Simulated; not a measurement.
Eu on a Hf site in HfO2: two starts of the same cell (charge -2)

Computed with a plane-wave PAW code (scalar-relativistic, PAW set soft_2): PBE+U (Eu 6 eV), collinear spin, 420 eV cutoff, k-mesh 2×2×2 shifted by half a step.

The host crystal:

```
CELL_PARAMETERS angstrom
5.16092 0.00000 -0.00536
0.00000 5.21212 0.00000
-0.89312 0.00000 5.27689
ATOMIC_POSITIONS crystal
Hf 0.27573 0.45706 0.70837
Hf 0.72427 0.95706 0.79163
Hf 0.72427 0.54294 0.29163
Hf 0.27573 0.04294 0.20837
O 0.44918 0.74279 0.97665
O 0.55082 0.24279 0.52335
O 0.55082 0.25721 0.02335
O 0.44918 0.75721 0.47665
O 0.06712 0.32865 0.34842
O 0.93288 0.82865 0.15158
O 0.93288 0.67135 0.65158
O 0.06712 0.17135 0.84842
```

The dopant sits at (0.276, 0.457, 0.708) in fractions of that cell, in a supercell of 24 atoms (matrix rows [[1,0,1],[-1,1,0],[-1,-1,0]]). It takes 1 of 8 such atoms, so the crystal is heavily doped. The two runs start Eu with different moments and its neighbours at different distances; then the atoms relax.

| start | starting moment on Eu (μB) | final moment along the start's (μB) | moment of the cell (μB) | 4f electrons (Löwdin, with covalent weight) | nearest neighbours (Å) | gap on the mesh (eV) | carrier in a band of the host |
| --- | --- | --- | --- | --- | --- | --- | --- |
| first (2.21 to 2.38 Å to the neighbours) | 7 | 6.58 | 7.00 | 7.0 | 7 O at 2.29 to 2.46 | 1.98 | no |
| second (2.19 to 2.36 Å to the neighbours) | 6 | 6.58 | 7.00 | 7.0 | 7 O at 2.29 to 2.46 | 1.97 | no |

Task: Which start ends lower?

Result: Neither: both end within 0.01 eV.

Caveats: open f or d shells may hold a state above the lowest; the supercell is small; a third start could end elsewhere.

Timing: 9 of the runs behind this took 3 s to 3.5 min of wall time each (median 78 s), on 8 threads of Arm Neoverse V1. For example: PBE single point (24 atoms), 3 s; PBE cell relaxation (2 runs, 12 atoms), 27 to 29 s each; PBE+U relaxation (4 runs, 24 atoms), 78 s to 2.2 min each; PBE phonon run, 3.5 min. This isn't a like-for-like benchmark. The machines were shared, so the times are rough. The program was a development build.
